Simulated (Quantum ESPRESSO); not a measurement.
Wanted: the native input for a Quantum ESPRESSO 7.5 run.

```
Task                : single point
Functional          : PBEsol
Potentials or basis : GBRV 1.5 PBEsol
Cutoff              : 612 eV
Density cutoff      : 4898 eV
k mesh              : 8 × 8 × 8
Occupations         : fermi-dirac, width 0.05 eV
Spin                : no spin polarisation
Mixing beta         : 0.5
Most SCF iterations : 120
SCF threshold       : 4e-10 Ry
```

HgS:

```
CELL_PARAMETERS angstrom
0.00000 2.79076 2.79076
2.79076 0.00000 2.79076
2.79076 2.79076 0.00000
ATOMIC_POSITIONS crystal
Hg 0.00000 0.00000 0.00000
S 0.50000 0.50000 0.50000
```

Measurements of this composition are mostly on another form, of space group No. 152.

The input as run:

pw.in

```
&CONTROL
  calculation = 'scf'
  prefix = 'pwscf'
  outdir = './tmp'
  pseudo_dir = './pseudo'
  tprnfor = .true.
  tstress = .true.
  disk_io = 'low'
/
&SYSTEM
  ibrav = 0
  nat = 2
  ntyp = 2
  ecutwfc = 45
  ecutrho = 360
  nbnd = 15
  occupations = 'smearing'
  smearing = 'fd'
  degauss = 0.00367493
/
&ELECTRONS
  conv_thr = 4d-10
  electron_maxstep = 120
  mixing_beta = 0.5
/
ATOMIC_SPECIES
Hg   200.5920 hg_pbesol_v1.uspp.F.UPF
S     32.0600 s_pbesol_v1.4.uspp.F.UPF
CELL_PARAMETERS angstrom
   0.0000000000    2.7907650000    2.7907650000
   2.7907650000    0.0000000000    2.7907650000
   2.7907650000    2.7907650000    0.0000000000
ATOMIC_POSITIONS crystal
Hg     0.0000000000    0.0000000000    0.0000000000
S      0.5000000000    0.5000000000    0.5000000000
K_POINTS automatic
8 8 8 0 0 0
```

pp_density.in

```
&INPUTPP
  prefix = 'pwscf'
  outdir = './tmp'
  filplot = 'density.dat'
  plot_num = 0
/
&PLOT
  nfile = 1
  filepp(1) = 'density.dat'
  iflag = 3
  output_format = 6
  fileout = 'density.cube'
/
```

pp_potential.in

```
&INPUTPP
  prefix = 'pwscf'
  outdir = './tmp'
  filplot = 'potential.dat'
  plot_num = 11
/
&PLOT
  nfile = 1
  filepp(1) = 'potential.dat'
  iflag = 3
  output_format = 6
  fileout = 'potential.cube'
/
```

Potentials or basis: GBRV 1.5 PBEsol.

The run is started by

```sh
$ OMP_NUM_THREADS=1 mpirun -n 2 pw.x -nk 2 -in pw.in > pw.out
$ OMP_NUM_THREADS=1 mpirun -n 1 pp.x -in pp_density.in > pp_density.out
$ OMP_NUM_THREADS=1 mpirun -n 1 pp.x -in pp_potential.in > pp_potential.out
```

It gave:

```yaml
Pressure: -4.7 GPa
Band_gap_on_the_k_mesh: none (metal or under the smearing width)
```

Run time: 11 s on 2 MPI ranks on Arm Neoverse V2, on a shared host, peak memory 0.22 GiB a rank.
